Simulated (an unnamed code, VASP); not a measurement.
**CaSe in VASP and in the unnamed code**

File INCAR:

```
SYSTEM = CaSe
ALGO = Normal
EDIFF = 1E-7
ENCUT = 520
GGA = PE
ISIF = 2
ISMEAR = 0
LASPH = .TRUE.
LCHARG = .TRUE.
LELF = .TRUE.
LREAL = .FALSE.
LVHAR = .TRUE.
LWAVE = .FALSE.
NBANDS = 15
NELM = 100
PREC = Accurate
SIGMA = 0.05
```

File KPOINTS:

```
k-points
0
G
  8 8 8
  0 0 0
```

File POSCAR:

```
CaSe
1.0
    0.8043903156      3.7472817144      3.7472817144
    3.7472817144      0.8043903156      3.7472817144
    3.7472817144      3.7472817144      0.8043903156
Ca Se
1 1
Direct
    0.0000000000      0.0000000000      0.0000000000
    0.7500000000      0.7500000000      0.7500000000
```

Input for the unnamed code:

```yaml
crystal:
  lattice:
    - [0.8043903156, 3.7472817144, 3.7472817144]
    - [3.7472817144, 0.8043903156, 3.7472817144]
    - [3.7472817144, 3.7472817144, 0.8043903156]
  atoms:
    - { symbol: Ca, position: [0.0, 0.0, 0.0] }
    - { symbol: Se, position: [0.75, 0.75, 0.75] }
basis:
  ecutwfc: 420
kpoints:
  mp_grid: { grid: [8, 8, 8] }
hamiltonian:
  xc: pbe
scf:
  occupations: { method: gaussian, width: 0.05 }
output:
  forces: true
  stress: true
  eigenvalues: true
```

Alike in both runs: task single point; functional PBE; k mesh 8 × 8 × 8; occupations gaussian, width 0.05 eV; no spin polarisation.

```csv
,VASP,unnamed code
version,VASP 6.6.1,unnamed code
potentials or method,"VASP PAW PBE potentials, release 64 (Ca_sv, Se)","scalar-relativistic, plane waves, PAW"
plane-wave cutoff (eV),520,420
valence electrons in the cell,16,26
```

VASP gave:

| Property | Result |
| --- | --- |
| gap on the k mesh at the Fermi level (eV) | 2.23 |
| least direct gap on the mesh (eV) | 2.27 |
| pressure (GPa) | 3.2 |
| largest component of the traceless stress (GPa) | 3.59 |
| rms of the force components (eV/Å) | 0.461 |

Question: What did the unnamed code give for the same quantities?

Answer: gap on the k mesh at the Fermi level (eV): 2.23; least direct gap on the mesh (eV): 2.27; pressure (GPa): 3.1; largest component of the traceless stress (GPa): 3.56; rms of the force components (eV/Å): 0.443.

Atom by atom the forces differ by 0.017 eV/Å (rms over components). The two sets of potentials don't hold the same shells in valence.

A k mesh can miss the band edges. PBE gaps usually lie below the measured ones, often by a third to a half.

Run times:

- unnamed code: 8.1 s of wall time on 1 thread (processor not recorded), started by `dft run input.yaml --threads 1 --pin off --max-ram 1228MiB --backend cpu --events-out ev --progress --plain --runs-dir out`.

Each run was timed once on a shared host, so it is rough. A time includes anything else that the run computed. The unnamed code was a development build. These times show the scale of the cost.
